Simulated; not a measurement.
## GaIr: strain energy, fitted

GaIr, Pm-3m, a = 3.026 Å. The structure is a COD entry; whether it is the stable form wasn't checked. The program: r2SCAN, PAW, 500 eV, Γ-centred 14×14×14 mesh on 2 atoms, Gaussian smearing 0.10 eV; no spin polarisation. Series: uniaxial strain along a, with b, c and atoms relaxed; x is the strain in per cent. y is the free energy over the unstrained cell, V0 = 13.856 Å³/atom.

| x (%) | y (meV/atom) |
| --- | --- |
| -3.0 | ? |
| -2.0 | 4.16 |
| -1.0 | 1.01 |
| 0.0 | 0.00 |
| 1.0 | 0.70 |
| 2.0 | 1.64 |
| 3.0 | 2.38 |

Fit y = c2 x² + c3 x³ to the other rows, turn c2 into a modulus, and predict the missing energy.

Least squares on the rows shown. y = 0.7338 x² − 0.1566 x³. In eV per unit strain² c2 is 7.338; this is Young's modulus along the axis (E = ½ Y V0 ε²): 2 × 7.338 × 160.2 / (13.856) = 170 GPa. At x = -3.0 the fit asked for gives 10.83 meV/atom. The run gave 9.53 meV/atom, so the fit is 1.30 meV/atom too high, 14 % of the span of the series, against an rms of 0.08 meV/atom on the fitted rows. The row lies outside the fitted range. With a term in x⁴ added, a fit to the same known rows predicts 10.70 meV/atom, no real gain.

Spin–orbit coupling is left out, which can shift energies with elements as heavy as these.

Wall time of the runs with 2 atoms in the input, where recorded: r2SCAN single point, 8.9 s; r2SCAN cell relaxation (6 runs), 80 s to 2.2 min each. They ran on one thread (processor not recorded). The times give a sense of scale, and aren't a controlled comparison. The program was a development build.
